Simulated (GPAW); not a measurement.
The system is RbAu.

```
Au Rb
1.0
     4.09800    0.00000    0.00000
     0.00000    4.09800    0.00000
     0.00000    0.00000    4.09800
Au Rb
1 1
Direct
  0.00000 0.00000 0.00000
  0.50000 0.50000 0.50000
```

* Program: GPAW 26.7.0
* Task: single point
* Functional: PBE
* Potentials or basis: GPAW PAW data sets (gpaw-data 1.2.1)
* Cutoff: 600 eV
* Basis: pw
* k mesh: 7 × 7 × 7
* Occupations: fermi-dirac, width 0.05 eV
* Spin: no spin polarisation

On this cell: pressure 1.0 GPa; largest force zero by symmetry; band gap on the k mesh 1.07 eV, indirect (least direct gap 2.31 eV).

The same run follows on a disturbed copy (atoms moved at random, drawn with an rms of 0.05 Å):

```
Au Rb
1.0
     4.09800    0.00000    0.00000
     0.00000    4.09800    0.00000
     0.00000    0.00000    4.09800
Au Rb
1 1
Direct
  0.00046 0.00091 0.99898
  0.49889 0.50200 0.49060
```

Task: What does the disturbed cell give?

Result: The energy moves by +0.4 meV/atom; pressure 1.0 GPa; largest force 0.040 eV/Å; band gap on the k mesh 1.07 eV, indirect (least direct gap 2.31 eV).

Forces in eV/Å, atoms in the order of the input:
```
Au  -0.007  0.005 -0.039
Rb   0.007 -0.005  0.039
```

Caveats: with these Cu and Au data sets, volumes or pressures lay over 1.5 % or 2 GPa off other programs in two to four cells of ten; spin-orbit coupling is left out, which moves the levels of the heavy elements; an odd mesh through Γ misses points on the zone boundary, where band edges often lie.

Of two timed runs behind this (PBE single point; inputs of 2 atoms), the shorter took 12 s of wall time and the longer 86 s, on one thread of Intel Xeon Platinum 8488C (Sapphire Rapids). The hosts were shared with other jobs.
